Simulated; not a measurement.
ZrRh, space group Pm-3m: an equation of state with a fit, run with an electronic-structure code through its Python package.

Script `zrrh.py`:
```python
import warnings

import dft
import numpy as np

vectors0 = np.array([
    [3.255, 0.0, 0.0],
    [0.0, 3.255, 0.0],
    [0.0, 0.0, 3.255],
])
sites = [
    ("Zr", (0.5, 0.5, 0.5)),
    ("Rh", (0.0, 0.0, 0.0)),
]


def on_lattice(cell):
    crystal = dft.Crystal(lattice=dft.Lattice.of(cell))
    for symbol, position in sites:
        crystal = crystal.atom(symbol, position)
    return crystal

warnings.simplefilter("ignore", dft.DeckWarning)

volumes, energies, pressures = [], [], []
for scale in np.linspace(0.92, 1.08, 7):
    cell = vectors0 * scale ** (1 / 3)
    model = (
        on_lattice(cell).calculation()
        .functional("pbesol")
        .occupations("Fermi-Dirac", width=0.1)
        .basis(500)
        .kpoints(7, 7, 7)
        .stress()
    )
    summary = model.run().report
    volumes.append(abs(np.linalg.det(cell)) / len(sites))
    energies.append(summary["free_energy_ev"] / len(sites))
    pressures.append(np.trace(summary["stress_gpa"]) / 3)
    print(f"V = {volumes[-1]:8.4f} A^3/atom  F = {energies[-1]:.5f} eV/atom  P = {pressures[-1]:8.3f} GPa")

x = np.array(volumes) ** (-2 / 3)
poly = np.polynomial.Polynomial.fit(x, energies, 3).convert()
roots = poly.deriv().roots()
x0 = min((r.real for r in roots if abs(r.imag) < 1e-9 and poly.deriv(2)(r.real) > 0), key=lambda r: abs(r - x.mean()))
v0 = x0 ** -1.5
b0 = 4 / 9 * poly.deriv(2)(x0) * v0 ** (-7 / 3) * 160.21766
b1 = 4 + 2 / 3 * x0 * poly.deriv(3)(x0) / poly.deriv(2)(x0)
print(f"V0 = {v0:.4f} A^3/atom, B0 = {b0:.1f} GPa, dB/dP = {b1:.2f}")
```

Where does the minimum lie against the volume typed, and how stiff is the crystal?

A third-order Birch-Murnaghan fit through the 7 points has its minimum at 17.24 Å³ an atom, 0.0 % below the typed cell, with a bulk modulus of 178 GPa and dB/dP = 4.1. From that minimum the energy rises by 70.5 meV an atom on the compressed side and 54.0 meV on the expanded side.

What the script printed:

```console
$ python zrrh.py
V =  15.8639 A^3/atom  F = -5234.37423 eV/atom  P =   17.594 GPa
V =  16.3238 A^3/atom  F = -5234.41491 eV/atom  P =   10.907 GPa
V =  16.7836 A^3/atom  F = -5234.43766 eV/atom  P =    5.074 GPa
V =  17.2434 A^3/atom  F = -5234.44474 eV/atom  P =   -0.019 GPa
V =  17.7032 A^3/atom  F = -5234.43817 eV/atom  P =   -4.464 GPa
V =  18.1631 A^3/atom  F = -5234.41967 eV/atom  P =   -8.339 GPa
V =  18.6229 A^3/atom  F = -5234.39078 eV/atom  P =  -11.713 GPa
V0 = 17.2416 A^3/atom, B0 = 178.2 GPa, dB/dP = 4.10
```

Caveats:
- Absolute energies stand on the zero of these potentials, so only differences at equal settings mean something.
- For a metal this k-point mesh is coarse: on a finer one energies can move by several to tens of meV an atom and pressures by half a GPa or more, differences at one mesh by less.
- Pressure is positive in compression.
- The structure is a deposited one; some such entries were measured under pressure or heat, so a shift against it needn't be the functional's error alone.
- Finished in 6.3 s on 1 thread of Arm Neoverse V2, on a shared host, peak memory 0.38 GiB.

(Lines on the test bed's own set-up are left out of the output.)
